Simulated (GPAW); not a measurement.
# Sr3SnO (Pm-3m) in GPAW: a series of runs

The runs below take Sr3SnO through equation of state, band structure, with vdW-DF, PBE+D3, LDA, PW91+D4.

All numbers are computed with GPAW 26.7.0; they aren't measurements. Logs are shortened: lines on timing, memory, paths and dates and some standing lists are left out, and cuts for length are marked. The log counts tension as positive stress, the text compression.

**1. Starting point**

The structure is cubic, space group Pm-3m (No. 221). Conventional cell: a = 5.120 Å, b = 5.120 Å, c = 5.120 Å, α = 90.00°, β = 90.00°, γ = 90.00°. Sn (site symmetry m-3m) has 12 Sr at 3.62 Å as nearest neighbours. Sr (site symmetry 4/mmm) is surrounded by 2 O at 2.56 Å. Around O (site symmetry m-3m) lie 6 Sr at 2.56 Å.

**2. Equation of state, vdW-DF**

Contents of run.py:

```python
from ase.eos import EquationOfState
from ase.io import Trajectory, read
from ase.units import GPa
from gpaw import GPAW, PW

atoms = read('Sr3SnO.cif')

traj = Trajectory('eos.traj', 'w')
volumes, energies = [], []
for x in [0.94, 0.96, 0.98, 1.0, 1.02, 1.04, 1.06]:
    a = atoms.copy()
    a.set_cell(atoms.cell * x**(1 / 3), scale_atoms=True)
    calc = GPAW(mode=PW(800),
                xc={'name': 'vdW-DF', 'backend': 'libvdwxc'},
                kpts={'size': (4, 4, 4), 'gamma': True},
                occupations={'name': 'fermi-dirac', 'width': 0.05},
                nbands=41,
                convergence={'density': 1e-05, 'energy': 1e-05},
                maxiter=150,
                txt=f'eos-{x:.2f}.txt')
    a.calc = calc
    energies.append(a.get_potential_energy(force_consistent=True))
    volumes.append(a.get_volume())
    calc.write(f'eos-{x:.2f}.gpw')
    traj.write(a)
    print(f'{x:.2f} {volumes[-1]:10.4f} A^3 {energies[-1]:14.6f} eV', flush=True)

v0, e0, B = EquationOfState(volumes, energies, eos='birchmurnaghan').fit()
print(f'V0 = {v0:.4f} A^3, E0 = {e0:.6f} eV, B0 = {B / GPa:.2f} GPa')
```

Contents of Sr3SnO.cif:

```cif
data_Sr3SnO
_cell_length_a 5.12000000
_cell_length_b 5.12000000
_cell_length_c 5.12000000
_cell_angle_alpha 90.00000000
_cell_angle_beta 90.00000000
_cell_angle_gamma 90.00000000
_space_group_name_H-M_alt 'Pm-3m'
_space_group_name_Hall '-P 4 2 3'
_space_group_IT_number 221
loop_
_space_group_symop_operation_xyz
'x,y,z'
'-x,-y,-z'
'-y,x,z'
'y,-x,-z'
'-x,-y,z'
'x,y,-z'
'y,-x,z'
'-y,x,-z'
'x,-y,-z'
'-x,y,z'
'-y,-x,-z'
'y,x,z'
'-x,y,-z'
'x,-y,z'
'y,x,-z'
'-y,-x,z'
'z,x,y'
'-z,-x,-y'
'z,-y,x'
'-z,y,-x'
'z,-x,-y'
'-z,x,y'
'z,y,-x'
'-z,-y,x'
'-z,x,-y'
'z,-x,y'
'-z,-y,-x'
'z,y,x'
'-z,-x,y'
'z,x,-y'
'-z,y,x'
'z,-y,-x'
'y,z,x'
'-y,-z,-x'
'x,z,-y'
'-x,-z,y'
'-y,z,-x'
'y,-z,x'
'-x,z,y'
'x,-z,-y'
'-y,-z,x'
'y,z,-x'
'-x,-z,-y'
'x,z,y'
'y,-z,-x'
'-y,z,x'
'x,-z,y'
'-x,z,-y'
loop_
_atom_site_label
_atom_site_type_symbol
_atom_site_symmetry_multiplicity
_atom_site_Wyckoff_symbol
_atom_site_fract_x
_atom_site_fract_y
_atom_site_fract_z
_atom_site_occupancy
Sn1 Sn 1 a 0.0000000000 0.0000000000 0.0000000000 1
Sr1 Sr 3 c 0.5000000000 0.5000000000 0.0000000000 1
O1 O 1 b 0.5000000000 0.5000000000 0.5000000000 1
```

Potentials or basis: GPAW PAW data sets (gpaw-data 1.2.1), pw.

Command:

```bash
$ OMP_NUM_THREADS=1 python run.py
```

Log:

```text
__  _  _
 | _ |_)|_||  |
 |__||  | ||/\| - 26.7.0

Input parameters:
  mode=PW(ecut=800.0),
  convergence={'density': 1e-05, 'energy': 1e-05},
  kpts=MonkhorstPack(size=(4, 4, 4), gamma=True),
  maxiter=150,
  nbands=41,
  occupations=Occupations(name='fermi-dirac', width=0.05),
  xc=XC(name='vdW-DF', backend='libvdwxc')

Diagonalizing LCAO Hamiltonian
Converting LCAO to pw mode
    .-----------.
   /|           |
  / |           |
 *  |           |
 | Sr    O      |
 |  |           |
 |  .--Sr-------.
 | /     Sr    /
 |/           /
 Sn----------*

Atoms  # Å, Bohr magnetons
|   | symbol |        x |        y |        z |    initial magnetic moments |
|---|--------|----------|----------|----------|-----------------------------|
| 0 |     Sn | 0.000000 | 0.000000 | 0.000000 | ( 0.0000,  0.0000,  0.0000) |
| 1 |     Sr | 2.507740 | 2.507740 | 0.000000 | ( 0.0000,  0.0000,  0.0000) |
| 2 |     Sr | 0.000000 | 2.507740 | 2.507740 | ( 0.0000,  0.0000,  0.0000) |
| 3 |     Sr | 2.507740 | 0.000000 | 2.507740 | ( 0.0000,  0.0000,  0.0000) |
| 4 |      O | 2.507740 | 2.507740 | 2.507740 | ( 0.0000,  0.0000,  0.0000) |

Unit cell  # Å
| periodic |        x |        y |        z |  lengths |    angles |
|----------|----------|----------|----------|----------|-----------|
|      yes | 5.015481 | 0.000000 | 0.000000 | 5.015481 | 90.000000 |
|      yes | 0.000000 | 5.015481 | 0.000000 | 5.015481 | 90.000000 |
|      yes | 0.000000 | 0.000000 | 5.015481 | 5.015481 | 90.000000 |

Number of symmetries: 48
Symmetry operations  # r_c * U_cc + t_c -> r_c
|    | kind |            matrix            |
|----|------|------------------------------|
|  0 |  E   |  1, 0, 0,  0, 1, 0,  0, 0, 1 |
|  1 |  σ   |  1, 0, 0,  0, 1, 0,  0, 0,-1 |
|  2 |  σ   |  1, 0, 0,  0, 0, 1,  0, 1, 0 |
|  3 |  C4  |  1, 0, 0,  0, 0, 1,  0,-1, 0 |
|  4 |  C4  |  1, 0, 0,  0, 0,-1,  0, 1, 0 |
|  5 |  σ   |  1, 0, 0,  0, 0,-1,  0,-1, 0 |
|  6 |  σ   |  1, 0, 0,  0,-1, 0,  0, 0, 1 |
|  7 |  C2  |  1, 0, 0,  0,-1, 0,  0, 0,-1 |
|  8 |  σ   |  0, 1, 0,  1, 0, 0,  0, 0, 1 |
|  9 |  C2  |  0, 1, 0,  1, 0, 0,  0, 0,-1 |
| 10 |  C3  |  0, 1, 0,  0, 0, 1,  1, 0, 0 |
| 11 |  S6  |  0, 1, 0,  0, 0, 1, -1, 0, 0 |
| 12 |  S6  |  0, 1, 0,  0, 0,-1,  1, 0, 0 |
| 13 |  C3  |  0, 1, 0,  0, 0,-1, -1, 0, 0 |
| 14 |  C4  |  0, 1, 0, -1, 0, 0,  0, 0, 1 |
| 15 |  S4  |  0, 1, 0, -1, 0, 0,  0, 0,-1 |
| 16 |  C3  |  0, 0, 1,  1, 0, 0,  0, 1, 0 |
| 17 |  S6  |  0, 0, 1,  1, 0, 0,  0,-1, 0 |
| 18 |  σ   |  0, 0, 1,  0, 1, 0,  1, 0, 0 |
| 19 |  C4  |  0, 0, 1,  0, 1, 0, -1, 0, 0 |
| 20 |  C2  |  0, 0, 1,  0,-1, 0,  1, 0, 0 |
| 21 |  S4  |  0, 0, 1,  0,-1, 0, -1, 0, 0 |
| 22 |  S6  |  0, 0, 1, -1, 0, 0,  0, 1, 0 |
| 23 |  C3  |  0, 0, 1, -1, 0, 0,  0,-1, 0 |
| 24 |  S6  |  0, 0,-1,  1, 0, 0,  0, 1, 0 |
| 25 |  C3  |  0, 0,-1,  1, 0, 0,  0,-1, 0 |
| 26 |  C4  |  0, 0,-1,  0, 1, 0,  1, 0, 0 |
| 27 |  σ   |  0, 0,-1,  0, 1, 0, -1, 0, 0 |
| 28 |  S4  |  0, 0,-1,  0,-1, 0,  1, 0, 0 |
| 29 |  C2  |  0, 0,-1,  0,-1, 0, -1, 0, 0 |
| 30 |  C3  |  0, 0,-1, -1, 0, 0,  0, 1, 0 |
| 31 |  S6  |  0, 0,-1, -1, 0, 0,  0,-1, 0 |
| 32 |  C4  |  0,-1, 0,  1, 0, 0,  0, 0, 1 |
| 33 |  S4  |  0,-1, 0,  1, 0, 0,  0, 0,-1 |
| 34 |  S6  |  0,-1, 0,  0, 0, 1,  1, 0, 0 |
| 35 |  C3  |  0,-1, 0,  0, 0, 1, -1, 0, 0 |
| 36 |  C3  |  0,-1, 0,  0, 0,-1,  1, 0, 0 |
| 37 |  S6  |  0,-1, 0,  0, 0,-1, -1, 0, 0 |
| 38 |  σ   |  0,-1, 0, -1, 0, 0,  0, 0, 1 |
| 39 |  C2  |  0,-1, 0, -1, 0, 0,  0, 0,-1 |
| 40 |  σ   | -1, 0, 0,  0, 1, 0,  0, 0, 1 |
| 41 |  C2  | -1, 0, 0,  0, 1, 0,  0, 0,-1 |
| 42 |  C2  | -1, 0, 0,  0, 0, 1,  0, 1, 0 |
| 43 |  S4  | -1, 0, 0,  0, 0, 1,  0,-1, 0 |
| 44 |  S4  | -1, 0, 0,  0, 0,-1,  0, 1, 0 |
| 45 |  C2  | -1, 0, 0,  0, 0,-1,  0,-1, 0 |
| 46 |  C2  | -1, 0, 0,  0,-1, 0,  0, 0, 1 |
| 47 |  i   | -1, 0, 0,  0,-1, 0,  0, 0,-1 |

BZ-sampling:
  Number of BZ points: 64
  Number of IBZ points: 10

  Monkhorst-Pack size: [4, 4, 4]
  Monkhorst-Pack shift: [0.125, 0.125, 0.125]

K-points  # in reciprocal-cell coordinates
|   |                                coordinates |     weight |
|---|--------------------------------------------|------------|
| 0 | (  0.00000000,   0.00000000,   0.00000000) | 0.01562500 |
| 1 | (  0.25000000,   0.00000000,   0.00000000) | 0.09375000 |
| 2 | (  0.25000000,   0.25000000,   0.00000000) | 0.18750000 |
| 3 | (  0.25000000,   0.25000000,   0.25000000) | 0.12500000 |
| 4 | (  0.50000000,   0.00000000,   0.00000000) | 0.04687500 |
| 5 | (  0.50000000,   0.25000000,   0.00000000) | 0.18750000 |
| 6 | (  0.50000000,   0.25000000,   0.25000000) | 0.18750000 |
| 7 | (  0.50000000,   0.50000000,   0.00000000) | 0.04687500 |
| 8 | (  0.50000000,   0.50000000,   0.25000000) | 0.09375000 |
| 9 | (  0.50000000,   0.50000000,   0.50000000) | 0.01562500 |

Plane wave coefficients: 6500
Cutoff: 800.0 eV

Spin-components: 1 (collinear spins)
Bands:           41
Projectors:      26
Spin-degeneracy: 2
Datatype:        complex128

Parallelization:
  kpt:    1
  domain: 1
  band:   1

Density:
  Valence electrons: 50.0
  Components: 1
  Grid points: [35 35 35]
  Charge: 0.0  # |e|

Potential:
  Grid points: [35 35 35]

species:
  Sn:
    name:    Tin
    Z:       50.0
    valence: 14
    core:    36
    charge:  0.0  # [|e|]
    compensation charges:
      type: gauss
      rc: 0.38  # [Å]
      lmax: 2
    cutoffs:
      filter: 2.23  # [Å]
      core: 2.35  # [Å]
    projectors
    | kind |    occ | energy [eV] | rcut [Å] |
    |------|--------|-------------|----------|
    |   5s |  2.000 |     -10.469 |    1.201 |
    |   5p |  2.000 |      -3.642 |    1.270 |
    |   4d | 10.000 |     -25.826 |    1.185 |
    |    s |        |      16.742 |    1.201 |
    |    p |        |      23.569 |    1.270 |
    |    d |        |       1.385 |    1.185 |

    Using partial waves for Sn as LCAO basis

  Sr:
    name:    Strontium
    Z:       38.0
    valence: 10
    core:    28
    charge:  0.0  # [|e|]
    compensation charges:
      type: gauss
      rc: 0.40  # [Å]
      lmax: 2
    cutoffs:
      filter: 2.39  # [Å]
      core: 1.85  # [Å]
    projectors
    | kind |    occ | energy [eV] | rcut [Å] |
    |------|--------|-------------|----------|
    |   4s |  2.000 |     -40.905 |    1.291 |
    |   5s |  2.000 |      -3.490 |    1.291 |
    |   4p |  6.000 |     -22.848 |    1.291 |
    |    p |        |       4.363 |    1.291 |
    |    d |        |       0.000 |    1.254 |

    Using partial waves for Sr as LCAO basis

  O:
    name:    Oxygen
    Z:       8.0
    valence: 6
    core:    2
    charge:  0.0  # [|e|]
    compensation charges:
      type: gauss
      rc: 0.21  # [Å]
      lmax: 2
    cutoffs:
      filter: 1.17  # [Å]
      core: 0.83  # [Å]
    projectors
    | kind |    occ | energy [eV] | rcut [Å] |
    |------|--------|-------------|----------|
    |   2s |  2.000 |     -23.998 |    0.688 |
    |   2p |  4.000 |      -8.969 |    0.598 |
    |    s |        |       3.214 |    0.688 |
    |    p |        |      18.243 |    0.598 |
    |    d |        |       0.000 |    0.619 |

    Using partial waves for O as LCAO basis

Reference energy: -429564.889552  # eV

eigensolver:
  PPCG
  Converge bands: occupied
  niter=2

density mixing:
  MSR1-Mixer
  Pratt-step length: 0.05
  Maximum mixing coefficient: 0.75
  Old densities: 10
  SVD Regularization: 0.005
  Good broyden scale: 1.0
  Trust region scale: 1.0
  Backstep threshold: 4.0
  History deletion threshold: 6.0
  Fourier metric: weight=20.0, sigma=0.015

occupation numbers:
  Fermi-Dirac:
    width: 0.0500  # eV

poisson solver:
  ecut: 6400.0  # eV

xc functional:
  name: vdW-DF with libvdwxc
  Mode: serial
  Semilocal: GGA_X_PBE_R+LDA_C_PW with 2 nearest neighbor stencil
  Local blocksize: 70 x 70 x 70
  PAW datasets: revPBE

convergence criteria:
- Maximum integral of absolute [dens]ity change: 1e-05 electrons / valence electron
- Maximum [total energy] change in last 3 cyles: 1e-05 eV / valence electron
- Maximum integral of absolute [eigenst]ate change: 4e-08 eV^2 / valence electron
maximum number of iterations: 150

SCF iterations
|iter     | |      energy | eigst |  dens |
|---------|-|-------------|-------|-------|
|iter:   1| | -210.351581 | +0.67 |       |
|iter:   2| | -210.266247 | -0.94 | -1.10 |
|iter:   3| | -208.937424 | -1.17 | -1.19 |
|iter:   4| | -208.922982 | -2.54 | -1.51 |
|iter:   5| | -208.959199 | -2.98 | -1.74 |
|iter:   6| | -208.969798 | -3.61 | -2.16 |
|iter:   7| | -208.969982 | -4.92 | -2.90 |
|iter:   8| | -208.970036c| -5.78 | -3.42 |
|iter:   9| | -208.970042c| -6.85 | -4.00 |
|iter:  10| | -208.970042c| -8.06c| -4.64 |
|iter:  11| | -208.970042c| -7.52c| -5.10c|

Converged in 11 steps
Energy contributions relative to reference atoms: (reference = -429564.889552)

Energy contributions:
  Kinetic:          51.505809
  Coulomb:         -37.541062
  Zero:             -1.188871
  External:          0.000000
  Xc:             -221.744230
  Entropy:          -0.003376
  Spinorbit:         0.000000
  ----------------------------
  Free energy:    -208.971730
  Extrapolated:   -208.970042

dipole moment: (-36.549902, -36.549902, -36.549902)  # |e|*Ang

Fermi level: 7.481
Eigenvalues  # (at kpt = [0.000, 0.000, 0.000])
| band index |      eig [eV] | occ [0-2] |
|------------|---------------|-----------|
|          0 |       -28.559 |     2.000 |
|        ... |               |           |
|         16 |       -10.306 |     2.000 |
|         17 |       -10.306 |     2.000 |
|         18 |         0.048 |     2.000 |
|         19 |         3.774 |     2.000 |
|         20 |         3.774 |     2.000 |
|         21 |         3.774 |     2.000 |
[... 8 lines left out ...]
|         30 |         9.463 |     0.000 |
|         31 |        11.522 |     0.000 |
|        ... |               |           |
|         40 |        15.836 |     0.000 |

No gap
No difference between direct/indirect transitions
# Writing to eos-0.94.gpw (mode='')
```

It took 7.9 min on 1 thread of Arm Neoverse V1, shared host; peak memory 0.57 GiB.

Results:

| Property | Result |
| --- | --- |
| Equilibrium volume | 28.77 Å³/atom (rough: see the caveat) |
| Bulk modulus | 43 GPa (rough) |

Energy against volume, from the lowest point:
```
volume (Å³/atom)  energy (meV/atom)
          25.233              71.83
          25.770              49.70
          26.307              32.18
          26.844              18.81
          27.380               9.23
          27.917               3.05
          28.454               0.00
```

Caveat: the minimum lies near or beyond the end of the volumes run; the PAW data sets were made with another functional, which shifts forces and pressure a little.

[end of part 1 of 2]
